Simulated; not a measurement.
A plane-wave DFT run (scalar-relativistic PAW potentials unless the input names others): input and command.

```yaml
crystal:
  lattice:
    - [-2.0246315446, 2.0246315446, 2.8630136682]
    - [2.0246315446, -2.0246315446, 2.8630136682]
    - [4.0492630891, 4.0492630891, 0.0]
  atoms:
    - { symbol: ALx, position: [0.4961233026, -0.0116665052, 0.2289282226] }
    - { symbol: Al, position: [-0.0060787995, 0.5696231793, 0.7412680898] }
    - { symbol: Al, position: [-0.0551292635, 0.523043143, 0.2746355171] }
    - { symbol: Al, position: [0.5013373696, -0.0523960584, 0.7822364709] }
    - { symbol: Cu, position: [0.5014104278, 0.4684151702, -0.005724982] }
    - { symbol: Cu, position: [0.062336963, 0.0029810711, 0.4786566817] }
basis:
  ecutwfc: 420
kpoints:
  mp_grid: { grid: [8, 8, 6] }
hamiltonian:
  xc: pbesol
scf:
  occupations: { method: gaussian, width: 0.15 }
  max_iter: 100
output:
  forces: true
  eigenvalues: true
  stress: true
```

```bash
dft run input.yaml --threads 2 --pin off --max-ram 5120MiB --backend cpu --events-out ev --progress --plain --runs-dir out
```

**Question.** What will the program do with this input?

**Answer.** The program refuses it, because of an unknown element (crystal.atoms[0].symbol: "Al" → "ALx"). With the sound run's settings it is accepted.

Abridged log:
```
Error: YAML parse error: error: line 7 column 17: `ALx` is not an element symbol (H … Og, case-exact)
 --> <input>:7:17
  |
5 |     - [4.0492630891, 4.0492630891, 0.0]
6 |   atoms:
7 |     - { symbol: ALx, position: [0.4961233026, -0.0116665052, 0.2289282226] }
  |                 ^ `ALx` is not an element symbol (H … Og, case-exact)
8 |     - { symbol: Al, position: [-0.0060787995, 0.5696231793, 0.7412680898] }
9 |     - { symbol: Al, position: [-0.0551292635, 0.523043143, 0.2746355171] }
  |
```